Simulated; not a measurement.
Structure: an 8-atom cell of KZn4P3 from a published structure, at its r2SCAN minimum. K is surrounded by 6 P at 3.29 Å; Zn is surrounded by 4 P at 2.35–2.53 Å; Zn is surrounded by 4 P at 2.35–2.96 Å; P is surrounded by 4 Zn at 2.35 Å and 3 K at 3.29 Å; P is surrounded by 8 Zn at 2.53–2.96 Å.

Space group R-3m:H (No. 166). a = 4.017 Å, b = 4.017 Å, c = 34.217 Å, α = 90.00°, β = 90.00°, γ = 120.00°
```csv
atom,site,symmetry,x,y,z
K,3b,-3m,0.6667,0.3333,0.8333
Zn,6c,3m,0.3333,0.6667,0.9703
Zn,6c,3m,0.3333,0.6667,0.7533
P,6c,3m,0.3333,0.6667,0.9016
P,3a,-3m,0.0000,0.0000,0.0000
```

The questions ask for values computed with a plane-wave code on this geometry. Spin-unpolarised calculation; the starting structure is a published one, and the numbers are computed.

**Question.** Is there a gap with r2SCAN, and of what kind?

**Answer.** With r2SCAN the valence top lies at Γ and the conduction bottom at F, 0.73 eV higher; the smallest vertical gap, at Γ, is 0.97 eV.

**Question.** How does the gap change from r2SCAN to PBE (8×8×8)?

**Answer.** PBE gives an indirect gap of 0.48 eV, from Γ to F; the least direct gap is 0.58 eV at Γ. The gap differs by -0.25 eV from r2SCAN's.

**Question.** How does the gap change from r2SCAN to HSE06 (4×4×4)?

**Answer.** With HSE06 the valence top lies at Γ and the conduction bottom at F, 1.22 eV higher; the smallest vertical gap, at Γ, is 1.45 eV. The gap differs by +0.49 eV from r2SCAN's.

**Question.** What does PBE0 give for the gap (4×4×4 mesh)?

**Answer.** The PBE0 gap is indirect, 1.88 eV (Γ to F), below the direct gap of 2.12 eV at Γ. The gap differs by +1.15 eV from r2SCAN's.

**Question.** What do these levels agree on?

**Answer.** r2SCAN covers 34 % of the step from PBE to HSE06. Among these functionals the gap stays indirect.

Wall times with 8 atoms in the input: PBE band structure, 18 s on 2 threads; PBE relaxation, 28 s on 2 threads; r2SCAN single point, 30 s on 2 threads; r2SCAN relaxation, 81 s on 2 threads; HSE06 single point, 1.7 min on one NVIDIA H100 GPU, with 2 threads; PBE0 single point, 2 min on one NVIDIA H100 GPU, with 2 threads. They ran on 2 threads of AMD EPYC 7R13 (Zen 3), plus one NVIDIA H100 GPU for 2 of the runs. Each time covers all that its run computed. The hosts were shared, so the times are rough. The program was a development build.
